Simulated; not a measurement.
# SbO₂: a line through an energy map

Aim: follow the energy of SbO₂ (C2/c, No. 15; 12 atoms in the cell) along one coordinate, normal strain along z, with the other held at engineering shear strain xz = 2.7 %.

Computed with an electronic-structure code (DFT LDA, scalar-relativistic, plane waves, PAW, unless a step's input says otherwise).

13 further runs of the same task are left out: 13 set aside as unsound or not needed.

**1. The system as given**

The structure is monoclinic, space group C2/c (No. 15). Conventional cell: a = 11.949 Å, b = 4.828 Å, c = 5.337 Å, α = 90.00°, β = 105.38°, γ = 90.00°. Sb (site symmetry -1) has 6 O at 1.97 to 1.99 Å as nearest neighbours. Sb (site symmetry 2) has 4 O at 2.04 to 2.20 Å as nearest neighbours. O (site symmetry 1) has 2 Sb at 1.97 Å as nearest neighbours. O (site symmetry 1) is surrounded by 3 Sb at 1.99 to 2.20 Å.

As a file:

```
Sb O
1.0
     5.97420   -2.41392   -0.04105
     5.97420    2.41392   -0.04105
    -1.37968    0.00000    5.15548
Sb O
4 8
Direct
  0.00000 0.50000 0.50000
  0.50000 0.00000 0.00000
  0.72306 0.27694 0.75000
  0.27694 0.72306 0.25000
  0.12967 0.24649 0.16578
  0.75351 0.87033 0.33422
  0.87033 0.75351 0.83422
  0.24649 0.12967 0.66578
  0.68095 0.50606 0.46830
  0.49394 0.31905 0.03170
  0.31905 0.49394 0.53170
  0.50606 0.68095 0.96830
```

This cell was relaxed beforehand with the same method: volume 12.37 Å³/atom, gap on the mesh 2.45 eV.

**2. The scan**

The energy is mapped over two homogeneous strains; x, y and z are the crystal's own axes (z along the conventional c), which in the input's Cartesian frame point along (0.97, 0.00, 0.26), (0.00, 1.00, 0.00), (-0.26, 0.00, 0.97).

- engineering shear strain xz: 7 values from −8.0 to 8.0 %
- normal strain along z: 7 values from −11.0 to 11.0 %

Nothing else is relaxed (fractional coordinates fixed). Energies count from the relaxed crystal. Points are written as (first, second).

**3. Point (2.7 %, −11.0 %)**

Contents of input.yaml:

```yaml
crystal:
  lattice:
    - [5.8888414905, -2.4139249724, 0.1961016082]
    - [5.8888414905, 2.4139249724, 0.1961016082]
    - [-1.1590866696, 0.0, 4.6067968752]
  atoms:
    - { symbol: Sb, position: [0.0, 0.5, 0.5] }
    - { symbol: Sb, position: [0.5, 0.0, 0.0] }
    - { symbol: Sb, position: [0.7230605762, 0.2769394238, 0.75] }
    - { symbol: Sb, position: [0.2769394238, 0.7230605762, 0.25] }
    - { symbol: O, position: [0.1296698832, 0.2464925075, 0.1657783029] }
    - { symbol: O, position: [0.7535074925, 0.8703301168, 0.3342216971] }
    - { symbol: O, position: [0.8703301168, 0.7535074925, 0.8342216971] }
    - { symbol: O, position: [0.2464925075, 0.1296698832, 0.6657783029] }
    - { symbol: O, position: [0.6809516018, 0.5060604272, 0.4682999042] }
    - { symbol: O, position: [0.4939395728, 0.3190483982, 0.0317000958] }
    - { symbol: O, position: [0.3190483982, 0.4939395728, 0.5317000958] }
    - { symbol: O, position: [0.5060604272, 0.6809516018, 0.9682999042] }
basis:
  ecutwfc: 520.0
kpoints:
  mp_grid: { grid: [6, 6, 6] }
hamiltonian:
  xc: lda
scf:
  occupations: { method: gaussian, width: 0.05 }
output:
  forces: true
  stress: true
  eigenvalues: true
```

On the command line:

```bash
dft run input.yaml --threads 4 --pin off --max-ram 8192MiB --backend cpu --events-out ev --progress --plain --runs-dir out
```

Standard output, shortened:

```text
Warning: RAYON_NUM_THREADS=4 ignored (pool sized by the plan → 4); use --threads N
[...]
Pseudopotentials: kind: paw
Pseudopotential: Sb, paw, valence charge 15, recommended cutoff 420 eV (normal), Sb.paw
Pseudopotential: O, paw, valence charge 6, recommended cutoff 420 eV (normal), O.paw
Functional definition: SPW92
[...]
Crystal: 12 atoms, lattice volume = 132.071 Å³
Basis set: ecut = 520 eV, 3541 PW (Γ)
Bands: 66, of which v1, the nominal top of the filled ones, is band 54 counted from 1 (53 counted from 0)
Symmetry: 4 space group operations
Space group: C2/c (ITA 15), of the structure as read, at distance tolerance 5.1e-5 Å
k-points: 68 of 216
[...]
SCF iter   1: F=—  HF=-29779.790834 eV  |F-HF|=—  |Δ(HF+E_count)|=         —  Δρ=1.69e-2  dr2=2.76e-1  ethr=1.77e-3  ⟨swp⟩=6.2  Hψ=18499  notcnv=0  defer=48
[...]
SCF iter   6: F=-29779.706701 eV  HF=-29779.706701 eV  |F-HF|=1.95e-8  |Δ(HF+E_count)|=   1.89e-7  Δρ=7.21e-6  dr2=3.96e-8  ethr=9.26e-11  ⟨swp⟩=9.7  Hψ=21977  notcnv=0
[...]
SCF converged after 6 iterations
Free energy (F): -29779.706701 eV
[...]
E sigma→0 (E₀):  -29779.706701 eV
Fermi energy:    13.714145 eV
[...]
--- Forces (eV/Å), atoms counted from 1 ---
  atom   1  Sb     0.00000000     0.00000000     0.00000000
  atom   2  Sb     0.00000000    -0.00000000     0.00000000
  atom   3  Sb    -0.00000000    -2.37171444     0.00000000
  atom   4  Sb     0.00000000     2.37171444    -0.00000000
  atom   5  O     -0.43591366     0.20855913    -1.32359521
  atom   6  O      0.43591366     0.20855913     1.32359521
  atom   7  O      0.43591366    -0.20855913     1.32359521
  atom   8  O     -0.43591366    -0.20855913    -1.32359521
[...]
--- Stress (GPa, compression-positive) ---
       24.235985      -0.000000     -12.692619
       -0.000000      23.750089       0.000000
      -12.692618       0.000000      47.016497
  P = ⅓ Tr σ = 31.6675 GPa (316.675 kbar)
--- Band table (eV; the first three rows and the last of 68) ---
[...]
```

Wall time 9.2 s (4 threads of Intel Xeon Platinum 8259CL at 2.50GHz (Skylake/Cascade Lake), shared host); peak memory 1 GiB.

On the map this point reads 202 meV/atom.

**4. Grid point (2.7 %, −7.3 %)**

input.yaml, as its differences from that of step 3:

```diff
@@ -2,5 +2,5 @@
   lattice:
-    - [5.8888414905, -2.4139249724, 0.1961016082]
-    - [5.8888414905, 2.4139249724, 0.1961016082]
-    - [-1.1590866696, 0.0, 4.6067968752]
+    - [5.9038705302, -2.4139249724, 0.1399421288]
+    - [5.9038705302, 2.4139249724, 0.1399421288]
+    - [-1.2097208078, 0.0, 4.796003032]
   atoms:
```

On the command line:

```bash
dft run input.yaml --threads 4 --pin off --max-ram 8192MiB --backend cpu --events-out ev --progress --plain --runs-dir out
```

Standard output, shortened:

```text
Warning: RAYON_NUM_THREADS=4 ignored (pool sized by the plan → 4); use --threads N
[...]
[... 4 set-up lines as earlier in the session ...]
[...]
Crystal: 12 atoms, lattice volume = 137.518 Å³
Basis set: ecut = 520 eV, 3699 PW (Γ)
Bands: 66, of which v1, the nominal top of the filled ones, is band 54 counted from 1 (53 counted from 0)
[... 1 set-up line as earlier in the session ...]
Space group: C2/c (ITA 15), of the structure as read, at distance tolerance 5.2e-5 Å
k-points: 68 of 216
[...]
SCF iter   1: F=—  HF=-29781.194510 eV  |F-HF|=—  |Δ(HF+E_count)|=         —  Δρ=1.71e-2  dr2=3.10e-1  ethr=1.77e-3  ⟨swp⟩=6.2  Hψ=18419  notcnv=0  defer=30
[...]
SCF iter   6: F=-29781.102145 eV  HF=-29781.102145 eV  |F-HF|=2.16e-8  |Δ(HF+E_count)|=   1.44e-7  Δρ=7.25e-6  dr2=4.85e-8  ethr=9.26e-11  ⟨swp⟩=9.9  Hψ=21930  notcnv=0
[...]
SCF converged after 6 iterations
Free energy (F): -29781.102145 eV
[...]
E sigma→0 (E₀):  -29781.102145 eV
Fermi energy:    12.722591 eV
[...]
--- Forces (eV/Å), atoms counted from 1 ---
  atom   1  Sb     0.00000000     0.00000000     0.00000000
  atom   2  Sb    -0.00000000     0.00000000    -0.00000000
  atom   3  Sb    -0.00000000    -1.39313146     0.00000000
  atom   4  Sb     0.00000000     1.39313146    -0.00000000
  atom   5  O     -0.22708524     0.20208443    -0.64519087
  atom   6  O      0.22708524     0.20208443     0.64519087
  atom   7  O      0.22708524    -0.20208443     0.64519087
  atom   8  O     -0.22708524    -0.20208443    -0.64519087
[...]
--- Stress (GPa, compression-positive) ---
       15.388282      -0.000000      -8.684048
       -0.000000      13.508586       0.000000
       -8.684048       0.000000      27.338160
  P = ⅓ Tr σ = 18.7450 GPa (187.450 kbar)
--- Band table (eV; the first three rows and the last of 68) ---
[...]
```

It took 9.8 s on 4 threads of Intel Xeon Platinum 8259CL at 2.50GHz (Skylake/Cascade Lake), shared host; peak memory 1 GiB.

On the map this point reads 86 meV/atom.

**5. Point (2.7 %, −3.7 %)**

input.yaml, as its differences from that of step 4:

```diff
@@ -2,5 +2,5 @@
   lattice:
-    - [5.9038705302, -2.4139249724, 0.1399421288]
-    - [5.9038705302, 2.4139249724, 0.1399421288]
-    - [-1.2097208078, 0.0, 4.796003032]
+    - [5.9188586188, -2.4139249724, 0.0839356725]
+    - [5.9188586188, 2.4139249724, 0.0839356725]
+    - [-1.2602169783, 0.0, 4.9846936407]
   atoms:
@@ -30 +30,5 @@
   eigenvalues: true
+  write_density: true
+  write_potential: true
+  elf: true
+  volumetric_format: npy
```

On the command line:

```bash
dft run input.yaml --threads 4 --pin off --max-ram 8192MiB --backend cpu --events-out ev --progress --plain --runs-dir out
```

Standard output, shortened:

```text
[...]
SCF converged after 6 iterations
Free energy (F): -29781.855257 eV
[...]
E sigma→0 (E₀):  -29781.855257 eV
Fermi energy:    11.805014 eV
[...]
--- Forces (eV/Å), atoms counted from 1 ---
  atom   1  Sb     0.00000000     0.00000000    -0.00000000
  atom   2  Sb    -0.00000000     0.00000000     0.00000000
  atom   3  Sb    -0.00000000    -0.61280259     0.00000000
  atom   4  Sb     0.00000000     0.61280259    -0.00000000
  atom   5  O     -0.08366739     0.15434367    -0.15228081
  atom   6  O      0.08366739     0.15434367     0.15228081
  atom   7  O      0.08366739    -0.15434367     0.15228081
  atom   8  O     -0.08366739    -0.15434367    -0.15228081
[...]
--- Stress (GPa, compression-positive) ---
        8.235184      -0.000000      -5.244324
       -0.000000       5.709909       0.000000
       -5.244324       0.000000      11.657121
  P = ⅓ Tr σ = 8.5341 GPa (85.341 kbar)
--- Band table (eV; the first three rows and the last of 68) ---
[...]
```

Run time: 14 s. Hardware: 4 threads of Intel Xeon Platinum 8259CL at 2.50GHz (Skylake/Cascade Lake), shared host; peak memory 1 GiB.

Axes a, b and c in the maps are those of this run's conventional cell (a, b, c = 11.839, 4.828, 5.142 Å).

Density in a lattice plane of the grid's cell (edges 11.84 and 5.14 Å, at 0.058 of the third edge), which holds O.

Values in e/Å³, 6 rows by 12 columns:
```
0.39 0.14 0.23 0.21 0.09 0.14 0.23 1.33 0.18 0.65 1.88 0.14
0.39 0.14 1.88 0.65 0.18 1.33 0.23 0.14 0.09 0.21 0.23 0.14
0.08 0.07 0.39 0.67 0.72 6.10 0.25 1.13 0.22 0.17 0.61 0.11
0.08 0.06 0.47 0.51 0.18 0.35 0.73 0.55 0.09 0.99 6.15 0.12
0.08 0.12 6.15 0.99 0.09 0.55 0.73 0.35 0.18 0.51 0.47 0.06
0.08 0.11 0.61 0.17 0.22 1.13 0.25 6.10 0.72 0.67 0.39 0.07
```
Columns run along the first of these edges and rows up along the second, over one cell in 12 and 6 even steps from the bottom left corner. Atoms in the plane (fractional): O at (0.19, 0.17), O at (0.81, 0.33), O at (0.41, 0.53), O at (0.59, 0.97).

ELF in the same plane.

Ten even steps from ' ' (0.03) to '@' (0.83):
```
####::    ....  ..==--  ::@@@@%%--..==%%@@**  ==
####::--@@@@**..    ::::  ::::    ..**@@@@--::##
##==  **@@%%==..--%%@@@@::  --==..  ....    ::##
..    ::--::::::##%%**%%  ==@@@@==  ..**%%++  ..
....    ::--::..==%%%%::..==##++  ..%%%%%%@@::  
++::  **@@%%%%::    ..::::::..    ::%%%%@@**  ::
..  ::@@%%%%%%..  ++##==..::%%%%==..::--::    ..
....  ++%%**..  ==@@@@==  %%**%%##::::::--::    
```
Columns run along the first of these edges and rows up along the second, over one cell in 24 and 8 even steps from the bottom left corner. Atoms in the plane (fractional): O at (0.19, 0.17), O at (0.81, 0.33), O at (0.41, 0.53), O at (0.59, 0.97).

Both are smooth fields of the valence electrons: close to the nuclei they are not physical.

Maxima of ELF outside the ion cores: 0.87 beside O, off the lines to its neighbours, 0.6 Å from O; 0.85 in the shell around O, 0.6 Å from O; 0.77 beside Sb, off the lines to its neighbours, 1.3 Å from Sb.

Energy on the map's scale: 23 meV/atom.

**6. Grid point (2.7 %, 0.0 %)**

input.yaml, as its differences from that of step 5:

```diff
@@ -2,5 +2,5 @@
   lattice:
-    - [5.9188586188, -2.4139249724, 0.0839356725]
-    - [5.9188586188, 2.4139249724, 0.0839356725]
-    - [-1.2602169783, 0.0, 4.9846936407]
+    - [5.9338876585, -2.4139249724, 0.0277761931]
+    - [5.9338876585, 2.4139249724, 0.0277761931]
+    - [-1.3108511164, 0.0, 5.1738997975]
   atoms:
@@ -30,5 +30 @@
   eigenvalues: true
-  write_density: true
-  write_potential: true
-  elf: true
-  volumetric_format: npy
```

On the command line:

```bash
dft run input.yaml --threads 4 --pin off --max-ram 8192MiB --backend cpu --events-out ev --progress --plain --runs-dir out
```

Standard output, shortened:

```text
[...]
SCF converged after 6 iterations
Free energy (F): -29782.095632 eV
[...]
E sigma→0 (E₀):  -29782.095632 eV
Fermi energy:    10.966367 eV
[...]
--- Forces (eV/Å), atoms counted from 1 ---
  atom   1  Sb     0.00000000     0.00000000    -0.00000000
  atom   2  Sb    -0.00000000    -0.00000000     0.00000000
  atom   3  Sb     0.00000000     0.00718389     0.00000000
  atom   4  Sb     0.00000000    -0.00718389    -0.00000000
  atom   5  O      0.01273656     0.07223859     0.18822855
  atom   6  O     -0.01273656     0.07223859    -0.18822855
  atom   7  O     -0.01273656    -0.07223859    -0.18822855
  atom   8  O      0.01273656    -0.07223859     0.18822855
[...]
--- Stress (GPa, compression-positive) ---
        2.418122      -0.000000      -2.272676
       -0.000000      -0.235927      -0.000000
       -2.272676      -0.000000      -0.842728
  P = ⅓ Tr σ = 0.4465 GPa (4.465 kbar)
--- Band table (eV; the first three rows and the last of 68) ---
[...]
```

Wall time 10 s (4 threads of Intel Xeon Platinum 8259CL at 2.50GHz (Skylake/Cascade Lake), shared host); peak memory 1.1 GiB.

That is 2.9 meV/atom from the zero.

**7. A further run, with the input changed**

input.yaml, as its differences from that of step 6:

```diff
@@ -21,3 +21,3 @@
 kpoints:
-  mp_grid: { grid: [6, 6, 6] }
+  mp_grid: { grid: [0, 6, 6] }
 hamiltonian:
@@ -26,5 +26,6 @@
   occupations: { method: gaussian, width: 0.05 }
+  max_iter: 50
 output:
   forces: true
+  eigenvalues: true
   stress: true
-  eigenvalues: true
```

On the command line:

```bash
dft run input.yaml --threads 4 --pin off --max-ram 8192MiB --backend cpu --events-out ev --progress --plain --runs-dir out
```

Standard output:

```text
Error: invalid value for `kpoints.mp_grid.grid`: each dimension must be in 1..=255
```

Wall time 0.15 s (4 threads of Intel Xeon Platinum 8259CL at 2.50GHz (Skylake/Cascade Lake), shared host); peak memory 0.1 GiB.

**8. What went wrong**

The program refused the input before any cycle. It says: «invalid value for `kpoints.mp_grid.grid`: each dimension must be in 1..=255»

Look at the input: kpoints.mp_grid.grid is [0, 6, 6]. No mesh follows from the k-point block as it stands.

The cure: set kpoints.mp_grid.grid to [6, 6, 6].

**9. Point (2.7 %, 3.7 %)**

input.yaml, as its differences from that of step 6:

```diff
@@ -2,5 +2,5 @@
   lattice:
-    - [5.9338876585, -2.4139249724, 0.0277761931]
-    - [5.9338876585, 2.4139249724, 0.0277761931]
-    - [-1.3108511164, 0.0, 5.1738997975]
+    - [5.9489166982, -2.4139249724, -0.0283832863]
+    - [5.9489166982, 2.4139249724, -0.0283832863]
+    - [-1.3614852546, 0.0, 5.3631059544]
   atoms:
```

On the command line:

```bash
dft run input.yaml --threads 4 --pin off --max-ram 8192MiB --backend cpu --events-out ev --progress --plain --runs-dir out
```

Standard output, shortened:

```text
[...]
SCF converged after 7 iterations
Free energy (F): -29781.923563 eV
[...]
E sigma→0 (E₀):  -29781.923563 eV
Fermi energy:    10.198300 eV
[...]
--- Forces (eV/Å), atoms counted from 1 ---
  atom   1  Sb     0.00000000    -0.00000000     0.00000000
  atom   2  Sb     0.00000000     0.00000000     0.00000000
  atom   3  Sb    -0.00000000     0.49349047     0.00000000
  atom   4  Sb     0.00000000    -0.49349047     0.00000000
  atom   5  O      0.07578126    -0.03565545     0.40286361
  atom   6  O     -0.07578126    -0.03565545    -0.40286361
  atom   7  O     -0.07578126     0.03565545    -0.40286361
  atom   8  O      0.07578126     0.03565545     0.40286361
[...]
--- Stress (GPa, compression-positive) ---
       -2.297154       0.000000       0.280176
        0.000000      -4.729913       0.000000
        0.280176       0.000000     -10.700446
  P = ⅓ Tr σ = -5.9092 GPa (-59.092 kbar)
--- Band table (eV; the first three rows and the last of 68) ---
[...]
```

Run time: 11 s. Hardware: 4 threads of Intel Xeon Platinum 8259CL at 2.50GHz (Skylake/Cascade Lake), shared host; peak memory 1.1 GiB.

That is 17 meV/atom from the zero.

**10. Grid point (2.7 %, 7.3 %)**

input.yaml, as its differences from that of step 9:

```diff
@@ -2,5 +2,5 @@
   lattice:
-    - [5.9489166982, -2.4139249724, -0.0283832863]
-    - [5.9489166982, 2.4139249724, -0.0283832863]
-    - [-1.3614852546, 0.0, 5.3631059544]
+    - [5.9639047868, -2.4139249724, -0.0843897426]
+    - [5.9639047868, 2.4139249724, -0.0843897426]
+    - [-1.4119814251, 0.0, 5.5517965631]
   atoms:
```

On the command line:

```bash
dft run input.yaml --threads 4 --pin off --max-ram 8192MiB --backend cpu --events-out ev --progress --plain --runs-dir out
```

Standard output, shortened:

```text
Warning: RAYON_NUM_THREADS=4 ignored (pool sized by the plan → 4); use --threads N
[...]
[... 4 set-up lines as earlier in the session ...]
[...]
Crystal: 12 atoms, lattice volume = 159.277 Å³
Basis set: ecut = 520 eV, 4239 PW (Γ)
Bands: 66, of which v1, the nominal top of the filled ones, is band 54 counted from 1 (53 counted from 0)
[... 1 set-up line as earlier in the session ...]
Space group: C2/c (ITA 15), of the structure as read, at distance tolerance 5.4e-5 Å
k-points: 68 of 216
[...]
SCF iter   1: F=—  HF=-29781.548569 eV  |F-HF|=—  |Δ(HF+E_count)|=         —  Δρ=1.79e-2  dr2=4.51e-1  ethr=1.77e-3  ⟨swp⟩=5.9  Hψ=18389  notcnv=0  defer=71
[...]
SCF iter   8: F=-29781.425803 eV  HF=-29781.425803 eV  |F-HF|=9.86e-10  |Δ(HF+E_count)|=   2.31e-9  Δρ=1.78e-6  dr2=5.55e-9  ethr=6.22e-11  ⟨swp⟩=3.0  Hψ=15632  notcnv=0
[...]
SCF converged after 8 iterations
Free energy (F): -29781.425803 eV
[...]
E sigma→0 (E₀):  -29781.425803 eV
Fermi energy:    9.507228 eV
[...]
--- Forces (eV/Å), atoms counted from 1 ---
  atom   1  Sb    -0.00000000     0.00000000     0.00000000
  atom   2  Sb    -0.00000000    -0.00000000     0.00000000
  atom   3  Sb    -0.00000000     0.87040081     0.00000000
  atom   4  Sb     0.00000000    -0.87040081    -0.00000000
  atom   5  O      0.11628357    -0.16056423     0.51658823
  atom   6  O     -0.11628357    -0.16056423    -0.51658823
  atom   7  O     -0.11628357     0.16056423    -0.51658823
  atom   8  O      0.11628357     0.16056423     0.51658823
[...]
--- Stress (GPa, compression-positive) ---
       -6.106116       0.000000       2.453085
        0.000000      -8.093916      -0.000000
        2.453085      -0.000000     -18.372041
  P = ⅓ Tr σ = -10.8574 GPa (-108.574 kbar)
--- Band table (eV; the first three rows and the last of 68) ---
[...]
```

Run time: 14 s. Hardware: 4 threads of Intel Xeon Platinum 8259CL at 2.50GHz (Skylake/Cascade Lake), shared host; peak memory 1.1 GiB.

That is 59 meV/atom from the zero.

**11. The run at (2.7 %, 11.0 %)**

input.yaml, as its differences from that of step 10:

```diff
@@ -2,5 +2,5 @@
   lattice:
-    - [5.9639047868, -2.4139249724, -0.0843897426]
-    - [5.9639047868, 2.4139249724, -0.0843897426]
-    - [-1.4119814251, 0.0, 5.5517965631]
+    - [5.9789338265, -2.4139249724, -0.1405492219]
+    - [5.9789338265, 2.4139249724, -0.1405492219]
+    - [-1.4626155633, 0.0, 5.7410027199]
   atoms:
```

On the command line:

```bash
dft run input.yaml --threads 4 --pin off --max-ram 8192MiB --backend cpu --events-out ev --progress --plain --runs-dir out
```

Standard output, shortened:

```text
[...]
SCF converged after 8 iterations
Free energy (F): -29780.669846 eV
[...]
E sigma→0 (E₀):  -29780.669846 eV
Fermi energy:    8.918359 eV
[...]
--- Forces (eV/Å), atoms counted from 1 ---
  atom   1  Sb     0.00000000     0.00000000     0.00000000
  atom   2  Sb     0.00000000     0.00000000     0.00000000
  atom   3  Sb    -0.00000000     1.16070296    -0.00000000
  atom   4  Sb     0.00000000    -1.16070296     0.00000000
  atom   5  O      0.14292050    -0.29551716     0.55222317
  atom   6  O     -0.14292050    -0.29551716    -0.55222317
  atom   7  O     -0.14292050     0.29551716    -0.55222317
  atom   8  O      0.14292050     0.29551716     0.55222317
[...]
--- Stress (GPa, compression-positive) ---
       -9.195251      -0.000000       4.292535
       -0.000000     -10.601275       0.000000
        4.292535       0.000000     -24.284435
  P = ⅓ Tr σ = -14.6937 GPa (-146.937 kbar)
--- Band table (eV; the first three rows and the last of 68) ---
[...]
```

Run time: 12 s. Hardware: 4 threads of Intel Xeon Platinum 8259CL at 2.50GHz (Skylake/Cascade Lake), shared host; peak memory 1.1 GiB.

Energy on the map's scale: 122 meV/atom.

**12. What came out**

| normal strain along z (%) | step | energy (meV/atom) | slope (meV/atom per %) | pressure (GPa) | band gap on the k-mesh (eV) | largest force on an atom (eV/Å) |
| --- | --- | --- | --- | --- | --- | --- |
| −11.0 | 3 | 202 | −40.1 | 31.7 | 2.57 | 2.37 |
| −7.3 | 4 | 86 | −23.9 | 18.7 | 2.57 | 1.39 |
| −3.7 | 5 | 23 | −10.9 | 8.5 | 2.53 | 0.61 |
| 0.0 | 6 | 2.9 | −0.4 | 0.4 | 2.43 | 0.20 |
| 3.7 | 9 | 17 | 7.9 | −5.9 | 2.30 | 0.49 |
| 7.3 | 10 | 59 | 14.5 | −10.9 | 2.15 | 0.87 |
| 11.0 | 11 | 122 | 19.6 | −14.7 | 1.91 | 1.16 |

Energies count from the relaxed crystal. Slopes come from the forces (and the stress, where the cell changes), not from differences of energies.

```tsv
run	outcome
step 7, run with mp_grid.grid [0, 6, 6] (against step 6)	refused
```

**Reading.** The lowest point of the line is at 0.0 %, 2.9 meV/atom from the zero. A fit to energies and slopes at the lowest point and its two neighbours puts the minimum at 0.17 %, with a curvature of about 2.5 meV/atom per %². Divided by the reference volume, that is a stiffness of about 330 GPa for this pattern of strain, with the ions clamped. The well is lopsided: two grid steps out, the energy rises by 83 meV/atom towards smaller values and 56 meV/atom towards larger ones. The highest point computed, at −11.0 %, lies 199 meV/atom above the lowest. This is one cut through a surface in two coordinates; the map's lowest point lies off it. With the other coordinates free, the energies away from the reference would be the same or lower. Spin-orbit coupling is left out, which matters for the bands of Sb.

The gaps are Kohn-Sham values of a semilocal functional, not quasiparticle or optical gaps. Such gaps usually fall short of the measured ones; spin-orbit coupling, left out here, narrows gaps with Sb, so the two errors partly cancel.
